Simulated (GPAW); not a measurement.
Crystal: InCo3N.

```
In Co N
1.0
     3.82710    0.00000    0.00000
     0.00000    3.82710    0.00000
     0.00000    0.00000    3.82710
In Co N
1 3 1
Cartesian
  0.0000 0.0000 0.0000
  0.0000 1.9136 1.9136
  1.9136 0.0000 1.9136
  1.9136 1.9136 0.0000
  1.9136 1.9136 1.9136
```

The cell comes from a database or a generator and needn't be the stable form of this composition.

Program: GPAW 26.7.0. Alike in all runs: cell as given; k mesh 5 × 5 × 5; cutoff (eV) 800; smearing fermi-dirac 0.05 eV. Hardware: 1 thread of Arm Neoverse V2, with other jobs on the host.

Q: Order these runs on this cell by their wall time, lowest first.
A. task band structure; level r2SCAN; potentials or basis GPAW PAW data sets (gpaw-data 1.2.1), pw; spin collinear, ferromagnetic start; band path GXMGRX,MR; band points 60
B. task single point; level PBEsol; potentials or basis PAW data sets generated in the run's folder for this functional, pw; spin off
C. task single point; level PBEsol; potentials or basis PAW data sets generated in the run's folder for this functional, pw; spin collinear, ferromagnetic start
D. task band structure; level PBEsol; potentials or basis PAW data sets generated in the run's folder for this functional, pw; spin collinear, ferromagnetic start; band path GXMGRX,MR; band points 60

A: B (23 s), C (47 s), D (220 s), A (510 s).
